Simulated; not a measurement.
## Relaxing W3O8

Method: DFT r2SCAN, scalar-relativistic, plane waves, PAW. Cutoff 500 eV, Γ-centred k mesh, Gaussian smearing, collinear spin, first started from parallel moments.

A relaxed cell is given with its space group left out.

```xyz
11
Lattice="3.1822 -5.2223 0.0000 3.1822 5.2223 0.0000 0.0000 0.0000 3.7810" Properties=species:S:1:pos:R:3 pbc="T T T"
W     0.0000    0.0000    0.0000
W     3.1822   -1.9246    0.0000
W     3.1822    1.9246    0.0000
O     3.1822    0.0000    0.0000
O     0.0000    0.0000    1.8905
O     3.1822   -1.9776    1.8905
O     3.1822    1.9776    1.8905
O     1.1856    1.5749    0.0000
O     5.1788   -1.5749    0.0000
O     1.1856   -1.5749    0.0000
O     5.1788    1.5749    0.0000
```

Formation energies are uncorrected and refer to the elements' standard structures at the same level (O₂ as a molecule).

Q: What space group does it have?

A: Cmmm (No. 65). Conventional cell: a = 6.364 Å, b = 10.445 Å, c = 3.781 Å. W on Wyckoff site a (1 atom of the primitive cell) is coordinated by 6 O at 1.89–1.97 Å; around W on Wyckoff site i (2 atoms of the primitive cell) lie 7 O at 1.89–2.09 Å; O on Wyckoff site b (1 atom of the primitive cell) has 2 W at 1.92 Å; O on Wyckoff site d (1 atom of the primitive cell) has 2 W at 1.89 Å.

Q: What is its formation energy per atom?

A: -2.23 eV/atom.

Q: Is it a metal?

A: Yes, bands cross the Fermi level on the 8×8×10 mesh.

Q: What net moment does it keep?

A: 0.10 μB per atom, with site moments up to 0.41 μB.

The final run used a 8×8×10 mesh on its 11-atom cell and 0.10 eV smearing. The k mesh leaves about 4 meV/atom of noise in metals. Spin–orbit coupling is left out. The magnetic state reached may not be the lowest.

Cost: 3 runs of about 47 core-minutes in all, on Arm Neoverse V2 (shared hosts).